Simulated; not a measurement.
Single points with r2SCAN, PAW, spin-restricted, at the geometries given.

Problem. Rank them by the largest positive Bader charge, smallest first.
A.
NaInAu (500 eV, 7×7×7 mesh on the cell that ran, as a rule the primitive one, cold 0.0113 eV)
```
Na In Au
1.0
    -2.31709    3.79265    3.94618
     4.63418    0.00000    0.00000
     2.31709    3.79265   -3.94618
Na In Au
2 2 2
Cartesian
  2.3171 3.7926 0.7206
  4.6342 3.7926 -2.2091
  2.3171 6.2442 -1.3951
  2.3171 1.3411 -1.3951
  0.0000 1.5383 0.0000
  0.0000 6.0470 0.0000
```
B.
TiHgO3 (500 eV, 6×6×6 mesh on the cell that ran, as a rule the primitive one, cold 0.0519 eV)
```cif
data_structure
_symmetry_space_group_name_H-M 'R-3c:H'
_symmetry_Int_Tables_number 167
_cell_length_a 5.3639
_cell_length_b 5.3639
_cell_length_c 13.5681
_cell_angle_alpha 90.000
_cell_angle_beta 90.000
_cell_angle_gamma 120.000
_cell_volume 338.07
loop_
_atom_site_label
_atom_site_type_symbol
_atom_site_symmetry_multiplicity
_atom_site_Wyckoff_symbol
_atom_site_fract_x
_atom_site_fract_y
_atom_site_fract_z
_atom_site_occupancy
O1 O 18 e 0.74833 0.66667 0.41667 1
Ti1 Ti 6 b 0.00000 0.00000 0.50000 1
Hg1 Hg 6 a 0.33333 0.66667 0.41667 1
```
C.
YSb2 (500 eV, 6×6×6 mesh on the cell that ran, as a rule the primitive one, cold 0.0109 eV)
```cif
data_structure
_symmetry_space_group_name_H-M 'P6/mmm'
_symmetry_Int_Tables_number 191
_cell_length_a 4.6634
_cell_length_b 4.6634
_cell_length_c 4.6700
_cell_angle_alpha 90.000
_cell_angle_beta 90.000
_cell_angle_gamma 120.000
_cell_volume 87.95
loop_
_atom_site_label
_atom_site_type_symbol
_atom_site_symmetry_multiplicity
_atom_site_Wyckoff_symbol
_atom_site_fract_x
_atom_site_fract_y
_atom_site_fract_z
_atom_site_occupancy
Sb1 Sb 2 d 0.33333 0.66667 0.50000 1
Y1 Y 1 a 0.00000 0.00000 0.00000 1
```

Solution. A (+0.82 e), C (+1.62 e), B (+2.37 e).

Origins: YSb2, a known structure type with other elements, at an estimated volume; NaInAu, a known structure type with other elements, at an estimated volume; TiHgO3, a database entry at a rescaled volume. Caveats for one or more cells: no spin-orbit coupling, which can shift this gap by tenths of an eV.

Run times: 3 timed runs behind this (inputs of 3 to 10 atoms) needed 35 s to 1.7 min of wall time each, on one thread of Intel Xeon 6975P-C (Granite Rapids) or Intel Xeon Platinum 8488C (Sapphire Rapids), where recorded. Some hosts were shared, so the times are rough. The program was a development build.
